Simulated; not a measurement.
# NaNbO3: Ti on a Na site

Method: DFT PBE, scalar-relativistic, plane waves, PAW. (420 eV cutoff, 2×2×2 k-mesh, shifted by half a step, Gaussian smearing of 0.01 eV, collinear spin)

Host crystal, relaxed:

```cif
data_structure
_symmetry_space_group_name_H-M 'P 1'
_symmetry_Int_Tables_number 1
_cell_length_a 3.9762
_cell_length_b 3.9762
_cell_length_c 3.9762
_cell_angle_alpha 90.000
_cell_angle_beta 90.000
_cell_angle_gamma 90.000
_cell_volume 62.87
loop_
_atom_site_label
_atom_site_type_symbol
_atom_site_fract_x
_atom_site_fract_y
_atom_site_fract_z
_atom_site_occupancy
Na1 Na 0.00000 0.00000 0.00000 1
Nb1 Nb 0.50000 0.50000 0.50000 1
O1 O 0.50000 0.50000 0.00000 1
O2 O 0.00000 0.50000 0.50000 1
O3 O 0.50000 0.00000 0.50000 1
```

Supercell of 40 atoms, rows in host cell vectors: -2 0 0; 0 2 0; 0 0 -2. Atoms relax at the host's cell, keeping the symmetry that the supercell leaves at the site. The cell is small, so energies carry finite-size errors of tenths of an eV. The host's Kohn–Sham gap is 1.65 eV. Atoms are taken from and returned to the elements' standard states.

Defect: Ti on a Na site at (0.000, 0.000, 0.000) of the host cell.

(1) What is the formation energy of the neutral defect?

(2) Does the neutral defect carry a moment, and how do its surroundings relax?

Results:

(1) 2.86 eV.

(2) It changes the cell's moment by 3.00 μB. The nearest neighbours before are 12 O at 2.81 Å; after relaxation the atoms near the site are 12 O at 2.74 Å; the largest move is 0.08 Å.

Cost: 2 runs of about 1.8 core-minutes in all, on Intel Xeon Platinum 8259CL (Skylake/Cascade Lake) (shared hosts).